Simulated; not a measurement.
4 guesses for Ge2Mo and where they end

All numbers below come from DFT PBE, scalar-relativistic, plane waves, PAW. Settings: cutoff 420 eV, Γ-centred meshes spaced at most about 0.3 Å⁻¹, and about 0.25 Å⁻¹ or finer for metals (2π included), Gaussian smearing. No spin polarisation in the final relaxations.

Each guess was relaxed in cell and atoms at zero pressure, within the symmetry of its start. These are static total energies at zero pressure. Coordination counts Ge atoms around Mo (those within 1.25 times the shortest such distance or 1.15 times the sum of covalent radii; a plus sign parts nearer from farther groups).

```tsv
guess	made from	start group	V start (Å³/atom)	end group	V end (Å³/atom)	coordination at the end	gap on mesh (eV)	E over the lowest end (meV/atom)
1	random cell	P4/nmm	21.1	?	?	?	?	?
2	random cell	P6/mmm	22.3	P6/mmm	28.0	Mo 1+6	0	1225
3	a Materials Project cell	I4/mmm	15.0	I4/mmm (MoSi2 (C11b))	15.4	Mo 10	0	21
4	a cell as deposited in COD	Pnma	15.7	Pnma	16.0	Mo 9	0	0
```

Guess 1 as it starts:

```cif
data_structure
_symmetry_space_group_name_H-M 'P 1'
_symmetry_Int_Tables_number 1
_cell_length_a 5.2434
_cell_length_b 5.2434
_cell_length_c 4.6081
_cell_angle_alpha 90.000
_cell_angle_beta 90.000
_cell_angle_gamma 90.000
_cell_volume 126.69
loop_
_atom_site_label
_atom_site_type_symbol
_atom_site_fract_x
_atom_site_fract_y
_atom_site_fract_z
_atom_site_occupancy
Ge1 Ge 0.50000 0.50000 0.69752 1
Ge2 Ge 0.00000 0.00000 0.69752 1
Ge3 Ge 0.00000 0.00000 0.30248 1
Ge4 Ge 0.50000 0.50000 0.30248 1
Mo1 Mo 0.50000 0.00000 0.89835 1
Mo2 Mo 0.00000 0.50000 0.10165 1
```

**Question.** Predict the end of this guess and its energy over the lowest end.

**Answer.** It ends in space group P4/nmm (No. 129), with a = 4.426 Å, c = 5.475 Å, 17.9 Å³/atom and no gap. It lies 229 meV/atom over the lowest end, above guess 3 and below guess 2. Counting Ge atoms around Mo, this end has Mo 8 and the lowest (guess 4) has Mo 9. This end holds Ge–Ge pairs (shortest 2.51 Å); the lowest (guess 4) holds Ge–Ge chains (shortest 2.56 Å).

Space group P4/nmm:1 (No. 129). a = 4.426 Å, b = 4.426 Å, c = 5.475 Å, α = 90.00°, β = 90.00°, γ = 90.00°
```tsv
atom	site	symmetry	x	y	z
Ge	4f	2mm.	0.5000	0.5000	0.7294
Mo	2c	4mm	0.5000	0.0000	0.9762
```

Energies over the elements count from the elements' standard structures at the same level, with no fitted energy shifts.

**Question.** Is the lowest end bound against the elements?

**Answer.** Yes: its formation energy is −0.16 eV/atom. It lies below the elements, which doesn't yet make it stable against other compounds or structures.

The zero gap of Pnma may come from the functional, which often closes small gaps, or the cell may be a true semimetal. Cells relaxed within their symmetry can be saddle points. Some types were kept out of the candidates beforehand, so the set may lack a known form.

Timing: 4 of the runs behind this (PBE cell relaxation; inputs of 3 to 12 atoms) needed 1.8 to 18 min of wall time each, on one thread of AMD EPYC 7R43 (Zen 3). Launch command: `dft run input.yaml --threads 1 --pin off --max-ram 2560MiB --backend cpu --events-out ev --progress --plain --runs-dir out`. The hosts were shared with other jobs. The program was a development build.
